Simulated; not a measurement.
Eigenvalues along a path: LaMg

```
CELL_PARAMETERS angstrom
3.96500 0.00000 0.00000
0.00000 3.96500 0.00000
0.00000 0.00000 3.96500
ATOMIC_POSITIONS crystal
La 0.50000 0.50000 0.50000
Mg 0.00000 0.00000 0.00000
```

The base volume is that of a database entry, so it needn't be at zero pressure; the structure needn't be the stable phase, at rest or compressed.

All numbers are PBE results (scalar-relativistic) from the program, with a Γ-centred 9×9×9 k mesh, Fermi–Dirac smearing of 0.05 eV, no spin polarisation. Methods: LAPW: all electrons, basis error target 1 meV/atom.

Spin–orbit coupling is left out, which matters for the heavy atoms.

Path points, in fractions of the reciprocal vectors: Γ (0.000, 0.000, 0.000), X (0.000, 0.500, 0.000), M (0.500, 0.500, 0.000), R (0.500, 0.500, 0.500). The distance column jumps between branches of the path. Levels in eV from the Fermi level; bands 14 to 21, counted from the lowest band of the run. The gap is zero, the pressure 0.08 GPa.

```
# k(1/Å) point b14 b15 b16 b17 b18 b19 b20 b21
0.000 Γ -16.41 -16.41 -16.41 -4.82 -0.58 -0.58 1.57 1.57
0.113 - -16.44 -16.41 -16.41 -4.75 -0.55 -0.54 1.55 1.57
0.226 - -16.51 -16.40 -16.40 -4.55 -0.47 -0.46 1.47 1.56
0.340 - -16.61 -16.39 -16.39 -4.23 -0.44 -0.34 1.39 1.53
0.453 - -16.72 -16.38 -16.38 -3.81 -0.64 -0.18 1.39 1.47
0.566 - -16.82 -16.37 -16.37 -3.32 -1.05 -0.01 1.38 1.38
0.679 - -16.88 -16.37 -16.37 -2.79 -1.60 0.14 1.29 1.29
0.792 X -16.91 -16.37 -16.37 -2.31 -2.08 0.19 1.25 1.25
0.906 - -16.90 -16.39 -16.36 -2.23 -2.12 0.25 0.99 1.27
1.019 - -16.89 -16.46 -16.36 -2.22 -1.99 0.40 0.75 1.32
1.132 - -16.88 -16.55 -16.35 -2.38 -1.64 0.58 0.61 1.40
1.245 - -16.86 -16.65 -16.34 -2.56 -1.23 0.50 0.81 1.47
1.358 - -16.84 -16.74 -16.33 -2.73 -0.79 0.49 0.83 1.53
1.471 - -16.83 -16.81 -16.32 -2.84 -0.38 0.49 0.65 1.56
1.585 M -16.83 -16.83 -16.32 -2.89 -0.16 0.50 0.50 1.57
1.745 - -16.81 -16.81 -16.33 -2.81 -0.53 0.49 0.75 1.55
1.905 - -16.76 -16.75 -16.34 -2.75 -0.95 0.43 0.98 1.50
2.065 - -16.69 -16.67 -16.36 -3.09 -0.85 0.26 0.96 1.48
2.225 - -16.60 -16.58 -16.38 -3.71 -0.45 -0.02 0.91 1.49
2.385 - -16.51 -16.49 -16.40 -4.29 -0.40 -0.30 1.23 1.54
2.545 - -16.44 -16.43 -16.41 -4.68 -0.52 -0.51 1.51 1.57
2.705 Γ -16.41 -16.41 -16.41 -4.82 -0.58 -0.58 1.57 1.57
2.901 - -16.44 -16.43 -16.43 -4.61 -0.48 -0.48 1.47 1.55
3.097 - -16.50 -16.48 -16.48 -4.04 -0.22 -0.22 1.11 1.39
3.293 - -16.58 -16.56 -16.56 -3.27 -0.07 -0.07 0.72 1.19
3.489 - -16.66 -16.64 -16.64 -2.61 -0.46 -0.46 0.87 1.37
3.685 - -16.71 -16.70 -16.70 -2.18 -1.02 -1.02 1.18 1.50
3.881 - -16.75 -16.74 -16.74 -1.80 -1.41 -1.41 0.63 1.63
4.078 R -16.76 -16.76 -16.76 -1.55 -1.55 -1.55 0.23 1.65
4.238 - -16.77 -16.74 -16.74 -1.74 -1.48 -1.43 0.52 1.64
4.398 - -16.79 -16.70 -16.69 -2.06 -1.25 -1.11 1.03 1.54
4.558 - -16.81 -16.62 -16.61 -2.28 -0.88 -0.84 1.26 1.39
4.718 - -16.85 -16.54 -16.52 -2.34 -1.10 -0.38 1.03 1.27
4.878 - -16.88 -16.45 -16.44 -2.27 -1.69 0.20 0.60 1.51
5.038 - -16.90 -16.39 -16.39 -2.15 -2.14 0.30 0.79 1.42
5.198 X -16.91 -16.37 -16.37 -2.31 -2.08 0.19 1.25 1.25
6.319 R -16.76 -16.76 -16.76 -1.55 -1.55 -1.55 0.23 1.65
6.432 - -16.76 -16.76 -16.74 -1.68 -1.49 -1.49 0.38 1.64
6.545 - -16.77 -16.77 -16.68 -1.96 -1.31 -1.31 0.72 1.58
6.658 - -16.79 -16.79 -16.60 -2.26 -1.01 -1.01 1.06 1.37
6.771 - -16.80 -16.80 -16.50 -2.52 -0.61 -0.61 0.86 1.31
6.885 - -16.81 -16.81 -16.41 -2.72 -0.16 -0.16 0.33 1.46
6.998 - -16.82 -16.82 -16.34 -2.84 -0.03 0.28 0.28 1.54
7.111 M -16.83 -16.83 -16.32 -2.89 -0.16 0.50 0.50 1.57
```

Timing: the run behind this (2 atoms in its input) took 8.2 s of wall time on one thread of Intel Xeon Platinum 8488C (Sapphire Rapids), with a peak memory of 0.31 GiB. Command: `dft run input.yaml --threads 1 --pin off --max-ram 2048MiB --backend cpu --events-out ev --progress --plain --runs-dir out`. The host was shared with other jobs. The program was a development build.
